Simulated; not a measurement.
## What DFT gives for MgRh2O4

```
CELL_PARAMETERS angstrom
0.00000 4.23359 4.23359
4.23359 0.00000 4.23359
4.23359 4.23359 0.00000
ATOMIC_POSITIONS crystal
Rh 0.62500 0.62500 0.62500
Rh 0.12500 0.62500 0.62500
Rh 0.62500 0.62500 0.12500
Rh 0.62500 0.12500 0.62500
O 0.38000 0.38000 0.38000
O 0.39000 0.87000 0.87000
O 0.38000 0.38000 0.86000
O 0.87000 0.39000 0.87000
O 0.86000 0.38000 0.38000
O 0.87000 0.87000 0.87000
O 0.38000 0.86000 0.38000
O 0.87000 0.87000 0.39000
Mg 0.00000 0.00000 0.00000
Mg 0.25000 0.25000 0.25000
```

Method: r2SCAN, no spin polarisation; PAW, plane waves to 500 eV, 5×5×5 Γ-centred mesh, fermi-dirac occupations (width 0.1 eV), atoms fixed.

Question: Give the Bader charges.

Answer: Bader charges in e: Mg +1.75, Rh +1.34, O -1.11. In the mean Mg gives up most and O takes most.

Question: What does the stress say?

Answer: The pressure is 1.8 GPa (compression positive), so with the atoms held at these fractions the cell would first expand; the forces are large, so a full relaxation may end otherwise.

Question: What is the formation energy?

Answer: -1.46 eV an atom against the elements' usual phases (free molecules for gases, crystals otherwise, with no correction for O₂ or N₂), so it is bound against them; other compounds may still compete. Relaxing would lower it.

Question: Which orbitals make up the band edges?

Answer: Within 0.7 eV of the edges, the states project mainly on Rh d (79 %) and O p (20 %) below the gap and on Rh d (60 %) and O p (29 %) above it.

Question: What is the band gap?

Answer: The gap is 1.57 eV, direct at the points sampled. A semilocal functional usually gives too small a gap.

Origin: a database entry at a rescaled volume. Caveats: atoms or cell far from equilibrium.

Run time: the run behind this (14 atoms in its input) needed 3.6 min on one thread (processor not recorded). The program was a development build.
